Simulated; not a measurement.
**SiO₂: gradients before and after relaxing the atoms**

Start: an entry of the Crystallography Open Database (COD).

Space group P3_121 (No. 152); a = 4.7750, c = 5.3046 Å, γ = 120.00°.

```csv
site,Wyckoff,site symmetry,x,y,z
Si,3b,.2.,0.4570,0.0000,0.8333
O,6c,1,0.4080,0.2881,0.7300
```

One atom of each set is listed.

Level of theory: DFT, PBE, plane waves and PAW, scalar-relativistic, 420 eV cutoff, Γ-centred 7×7×6 k-points, Fermi–Dirac smearing 0.02 eV.

The largest force at the start is 0.43 eV/Å. Relaxing the ions at fixed cell moves them by 0.037 Å at most (atom 6, O) and 0.031 Å rms.

```json
{"site": "Si", "moved (Å)": "0.009", "first shell before": "4 O at 1.60–1.61 Å", "first shell after": "4 O at 1.62–1.63 Å", "V_zz before (10²¹ V/m²)": "-0.77", "η before": "0.76"}
{"site": "O", "moved (Å)": "0.037", "first shell before": "2 Si at 1.60–1.61 Å, angle 137°", "first shell after": "2 Si at 1.62–1.63 Å, angle 135°", "V_zz before (10²¹ V/m²)": "8.58", "η before": "0.28"}
```

Question: What are V_zz and η after the relaxation?

Answer: 

```json
{"site": "Si", "V_zz after": "-0.57", "η after": "0.59", "change of V_zz": "+0.20"}
{"site": "O", "V_zz after": "8.73", "η after": "0.34", "change of V_zz": "+0.15"}
```

The largest change of V_zz is on Si, from -0.77 to -0.57. The whole tensor moves most on O, by 0.38 along its most changed direction. In per cent, |V_zz| changes by -26 on Si, +2 on O (all sites that start above 0.5). Where |V_zz| stays above 0.1, η moves most on Si, from 0.76 to 0.59.

The cell is 7 % smaller than that of α-quartz at ambient conditions, so the entry probably stands for a crystal under pressure.
After: At this cell the PBE pressure is 6 GPa, so with PBE the cell would grow if it were relaxed.

Of two timed runs behind this (inputs of 9 atoms), the shorter took 3.1 s of wall time and the longer 13 s, on 4 threads of Intel Xeon Platinum 8488C (Sapphire Rapids). Launch command: `dft run input.yaml --threads 4 --pin off --max-ram 8192MiB --backend cpu --events-out ev --progress --plain --runs-dir out`. The hosts were shared with other jobs. The program was a development build.
